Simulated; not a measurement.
Method: DFT PBE, scalar-relativistic, plane waves, PAW. Settings: cutoff 420 eV, Γ-centred meshes spaced at most about 0.3 Å⁻¹, and about 0.25 Å⁻¹ or finer for metals (2π included), Gaussian smearing. Spin is collinear.

These are static total energies at zero pressure.

Question: Order these relaxed structures of MnGe by energy, lowest first, with the energy over the lowest of them.
A.
(parallel moments up to 3.0 μB, with smaller opposite ones on Ge)
```cif
data_structure
_symmetry_space_group_name_H-M 'Fm-3m'
_symmetry_Int_Tables_number 225
_cell_length_a 5.0608
_cell_length_b 5.0608
_cell_length_c 5.0608
_cell_angle_alpha 90.000
_cell_angle_beta 90.000
_cell_angle_gamma 90.000
_cell_volume 129.61
loop_
_atom_site_label
_atom_site_type_symbol
_atom_site_symmetry_multiplicity
_atom_site_Wyckoff_symbol
_atom_site_fract_x
_atom_site_fract_y
_atom_site_fract_z
_atom_site_occupancy
Mn1 Mn 4 b 0.50000 0.00000 0.00000 1
Ge1 Ge 4 a 0.00000 0.00000 0.00000 1
```

B.
(parallel moments up to 2.1 μB)
```cif
data_structure
_symmetry_space_group_name_H-M 'P-6m2'
_symmetry_Int_Tables_number 187
_cell_length_a 2.9221
_cell_length_b 2.9221
_cell_length_c 3.7260
_cell_angle_alpha 90.000
_cell_angle_beta 90.000
_cell_angle_gamma 120.000
_cell_volume 27.55
loop_
_atom_site_label
_atom_site_type_symbol
_atom_site_symmetry_multiplicity
_atom_site_Wyckoff_symbol
_atom_site_fract_x
_atom_site_fract_y
_atom_site_fract_z
_atom_site_occupancy
Mn1 Mn 1 a 0.00000 0.00000 0.00000 1
Ge1 Ge 1 f 0.66667 0.33333 0.50000 1
```

C.
(parallel moments up to 2.0 μB)
```cif
data_structure
_symmetry_space_group_name_H-M 'P4/mmm'
_symmetry_Int_Tables_number 123
_cell_length_a 2.7757
_cell_length_b 2.7757
_cell_length_c 3.4767
_cell_angle_alpha 90.000
_cell_angle_beta 90.000
_cell_angle_gamma 90.000
_cell_volume 26.79
loop_
_atom_site_label
_atom_site_type_symbol
_atom_site_symmetry_multiplicity
_atom_site_Wyckoff_symbol
_atom_site_fract_x
_atom_site_fract_y
_atom_site_fract_z
_atom_site_occupancy
Mn1 Mn 1 d 0.50000 0.50000 0.50000 1
Ge1 Ge 1 a 0.00000 0.00000 0.00000 1
```

Answer: B (0 meV/atom), C (87 meV/atom), A (146 meV/atom). Forms: B tungsten carbide type, P-6m2; C CuAu (L1_0) type, P4/mmm; A rock salt type, Fm-3m. Counting Ge atoms around Mn (those within 1.25 times the shortest such distance or 1.15 times the sum of covalent radii): B has Mn 6; C has Mn 8; A has Mn 6. All come from invented guesses. The lowest form computed isn't among them: it has the FeSi (B20) type, space group P2_13 (No. 198), 13.5 Å³/atom, is reached from a Materials Project cell and lies 137 meV/atom below the best shown. Even the lowest of the cells shown lies +0.04 eV/atom against the elements.

Another magnetic order may lie lower. Cells relaxed within their symmetry can be saddle points. Some structure types and database cells were kept out of the candidates from the start, so a known form may be missing.
